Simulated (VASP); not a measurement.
A run of VASP 6.6.1 is set up as follows.

Contents of INCAR:

```
  PREC = Accurate
  ENCUT = 600
  EDIFF = 1E-6
  ISMEAR = 0
  SIGMA = 0.03
  LREAL = False
  LASPH = True
  NELM = 80
  ALGO = Normal
  ISIF = 3
  LWAVE = False
  LCHARG = False
  GGA = PE
  IVDW = 12
  IBRION = 2
  NSW = 90
  EDIFFG = -0.01
  LATTICE_CONSTRAINTS = .TRUE. .TRUE. .FALSE.
  KPAR = 2
```

KPOINTS

```
regular mesh
0
Gamma
  9 9 1
```

File POSCAR:

```
GaSe
1.0
    3.7741805300      0.0000000000      0.0000000000
   -1.8870902700      3.2685362200      0.0000000000
    0.0000000000      0.0000000000     22.7448711600
Se Ga
2 2
Direct
    0.3333333300      0.6666666700      0.3956936000
    0.3333333300      0.6666666700      0.6043064000
    0.6666666700      0.3333333300      0.4464771900
    0.6666666700      0.3333333300      0.5535678800
```

Potentials or basis: VASP PAW PBE potentials, release 64 (Se, Ga_d).

Command:

```console
$ cat potpaw_PBE.64/Se/POTCAR potpaw_PBE.64/Ga_d/POTCAR > POTCAR
$ mpirun -np 2 vasp_std > vasp.out
```

**Question.** What does it give for the band gap on the k mesh?

**Answer.** 2.04 eV, indirect (least direct gap 2.14 eV).

**Question.** Estimate the space group after relaxing (to 0.05 Å).

**Answer.** P-6m2 (No. 187).

**Question.** Predict the relaxed cell.

**Answer.** a = 3.771 Å, b = 3.771 Å, c = 22.745 Å, α = 90.00°, β = 90.00°, γ = 120.00°.

Forces on the atoms (eV/Å):
```
Se   0.000  0.000 -0.007
Se   0.000  0.000  0.002
Ga   0.000  0.000  0.002
Ga   0.000  0.000  0.003
```

A hybrid or GW would open this gap; PBE tends to underestimate it.

The PBE+D3(BJ) cell relaxation behind this (4 atoms in its input) took 3.8 min of wall time on 2 MPI ranks of Intel Xeon Platinum 8375C (Ice Lake). The host was shared, so the time is rough.
